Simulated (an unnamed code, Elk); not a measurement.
Deep levels in Ga

```
Ga
1.0
    -1.40400    1.40400    2.22900
     1.40400   -1.40400    2.22900
     1.40400    1.40400   -2.22900
Ga
1
Direct
  0.00000 0.00000 0.00000
```

The cell is COD entry 9012723, as deposited and not checked against the literature; nothing was relaxed.

These are results of Elk 11.2.3 with local patches, DFT, PBE, all-electron APW+lo, Dirac cores, scalar-relativistic bands, not measurements.

Sampling and basis: a Γ-centred 16×16×16 k mesh, Fermi–Dirac smearing of 0.0544 eV, R·Kmax = 8 on the mean sphere radius, lmax = 10, no spin polarisation; the unnamed code's LAPW agrees with Elk's plain run of this crystal in finding no gap (where the two part, Elk's levels and gaps are left out).

Levels are Kohn–Sham eigenvalues in eV below the Fermi level. Cores are solved by the Dirac equation on point nuclei, without Breit or QED terms; the bands are scalar-relativistic. These are initial-state values: measured binding energies are usually larger (except deep s levels of the heaviest atoms), while splittings and shifts carry over better.

Task: List the core levels of Ga.

Result: 1s 10222.7, 2s 1257.51, 2p1/2 1112.66, 2p3/2 1085.01, 3s 143.76, 3p1/2 96.95, 3p3/2 93.33.

Task: What are the spin–orbit splittings of the core shells of Ga?

Result: 2p 27.7 eV, 3p 3.6 eV.

Shifts from these values (positive: deeper below the Fermi level) under changes of the run:

```csv
change,Ga 1s (eV),Ga 3p3/2 (eV)
functional revPBE,+0.79,+0.07
functional PBEsol,-8.86,-0.23
volume scaled by 0.98,+0.01,+0.02
volume scaled by 1.02,-0.01,-0.02
volume scaled by 1.04,-0.02,-0.03
volume scaled by 0.96,+0.03,+0.04
volume scaled by 0.94,+0.05,+0.08
volume scaled by 1.01,0.00,-0.01
volume scaled by 0.99,+0.01,+0.01
volume scaled by 1.06,-0.02,-0.04
```

Wall-clock: unnamed code, 18 s, on one thread of AMD EPYC 7B13 (Zen 3) or Arm Neoverse N1 (where recorded). Time covers all that its run computed. Some hosts were shared with other jobs. The unnamed code was a development build.
